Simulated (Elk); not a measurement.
# N K-edge absorption of PrN

```
Pr N
1.0
     0.00000    2.60663    2.60663
     2.60663    0.00000    2.60663
     2.60663    2.60663    0.00000
Pr N
1 1
Cartesian
  2.6066 2.6066 2.6066
  0.0000 0.0000 0.0000
```

Atom numbers follow the list: Pr1, N2.

Structure from Materials Project entry mp-343 (possibly hypothetical), not relaxed further.

Where the f shell is localised, expect the real compound to differ from this run without U.

Runs of this kind can end on a higher state of the open shell or of the magnetic order, so this needn't be the ground state of the method.

No spin–orbit coupling, which matters for the heavy atoms here.

Theory: DFT, PBE, all-electron APW+lo, Dirac cores, scalar-relativistic bands (Elk 11.2.3 with local patches).

Settings: a Γ-centred 11×11×11 k mesh, Fermi–Dirac smearing of 0.272 eV, R·Kmax = 8 on the mean sphere radius, lmax = 10, spin-polarised from start moments Pr1 up, ending with a cell moment of 1.82 μB; no run of a second program bears this one out, and levels, gaps and moments can depend on Elk's basis and start.

The N 1s shell is put among the bands by a local orbital, and Im ε is summed over dipole transitions between independent particles: no core hole and no many-body shifts, Lorentzian width 0.27 eV, then smoothed by a Gaussian of σ = 0.45 eV. The mean is that of the xx, yy and zz components. Energies count from the threshold (the core level to the lowest empty state), 376 eV on the Kohn–Sham scale; measured edges lie higher. Heights depend on the basis, and the smearing of the occupations adds weight just under the threshold. Peak positions grow less certain, by 1 to 2 eV, past some 12 eV over an onset, and fine ripples come from the finite k mesh.

(1) Where do the distinct peaks (prominence of 5 units or more within the range shown) of the orientation-averaged spectrum lie (height, with the largest as 100)?

(2) Tabulate the spectrum, scaled to 100 at the maximum of the mean.

## Answers

(1) 4.8 eV (88), 8.8 eV (100), 11.7 eV (51).

(2) 
```csv
E − threshold (eV),mean
-1.4,4
-0.4,8
0.6,24
1.5,38
2.5,50
3.4,64
4.4,83
5.3,83
6.3,69
7.2,64
8.2,83
9.1,97
10.1,54
11.0,46
12.0,49
12.9,32
13.9,25
14.8,28
15.8,23
16.7,11
17.7,12
```

The Elk run behind this (2 atoms in its input) needed 6.2 min of wall time on one thread (processor not recorded).
